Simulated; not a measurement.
Level of theory: DFT PBE, scalar-relativistic, plane waves, PAW. All cells share a 420 eV cutoff and Γ-centred k meshes spaced about 0.3 Å⁻¹ or finer (0.25 for metals, 2π included). No spin polarisation in the final relaxations.

All energies are static (0 K, no zero-point motion). All come from trial cells, and lower structures may exist.

Question: These unrelaxed guesses for SbI3 are each relaxed within their symmetry. Order them by the energy at which they end, lowest first.
A.

```
CELL_PARAMETERS angstrom
8.36164 0.00000 0.00000
-4.18082 7.24139 0.00000
0.00000 0.00000 4.66176
ATOMIC_POSITIONS crystal
Sb 0.33333 0.66667 0.25000
Sb 0.66667 0.33333 0.75000
I 0.39000 0.30270 0.25000
I 0.08730 0.39000 0.75000
I 0.69730 0.08730 0.25000
I 0.61000 0.69730 0.75000
I 0.91270 0.61000 0.25000
I 0.30270 0.91270 0.75000
```

B.

```
CELL_PARAMETERS angstrom
7.56138 0.00000 0.00000
-3.78069 6.54834 0.00000
0.00000 0.00000 7.46226
ATOMIC_POSITIONS crystal
Sb 0.66667 0.33333 0.56166
Sb 0.66667 0.33333 0.06166
I 0.47596 0.02814 0.77049
I 0.97186 0.44781 0.77049
I 0.55219 0.52404 0.77049
I 0.97186 0.52404 0.27049
I 0.55219 0.02814 0.27049
I 0.47596 0.44781 0.27049
```

C.

```
CELL_PARAMETERS angstrom
7.85278 0.00000 0.00000
-3.92639 6.80071 0.00000
0.00000 0.00000 6.83278
ATOMIC_POSITIONS crystal
Sb 0.33333 0.66667 0.55998
Sb 0.66667 0.33333 0.55998
I 0.57613 0.83463 0.88138
I 0.16537 0.74151 0.88138
I 0.25849 0.42387 0.88138
I 0.42387 0.16537 0.88138
I 0.83463 0.25849 0.88138
I 0.74151 0.57613 0.88138
```

D.

```
CELL_PARAMETERS angstrom
3.25397 1.87868 4.46032
-3.25397 1.87868 4.46032
0.00000 -3.75737 4.46032
ATOMIC_POSITIONS crystal
Sb 0.25950 0.25950 0.25950
I 0.60649 0.25542 0.79083
I 0.79083 0.60649 0.25542
I 0.25542 0.79083 0.60649
```

Answer: B (ends in P6_3cm, 0 meV/atom), C (ends in P6, 47 meV/atom), D (ends in R3, 62 meV/atom), A (ends in P6_3/m, 76 meV/atom).

No dispersion correction is applied, so the spacing and binding between layers, chains or molecules are poorly described (P6_3cm, P6, R3, P6_3/m), and this can change margins and order among such cells. Spin–orbit coupling, which can matter for I and Sb, is left out. With atoms moved at random, P6_3cm came back. Without a clear test, and held by symmetry: P6, R3 and P6_3/m. A cell as deposited in COD, relaxed alike (R-3), lies 20 meV/atom below the lowest cell that the search refined. Some types were kept out of the candidates beforehand, so the set may lack a known form.

Run times: 9 of the runs behind this (inputs of 4 to 8 atoms; 1 unconverged or failed) lasted 38 s to 3.2 min of wall time each (median 1.8 min), on one thread of Arm Neoverse V1. Launch command: `dft run input.yaml --threads 1 --pin off --max-ram 2560MiB --backend cpu --events-out ev --progress --plain --runs-dir out`. The hosts were shared, so the times are rough. The program was a development build.
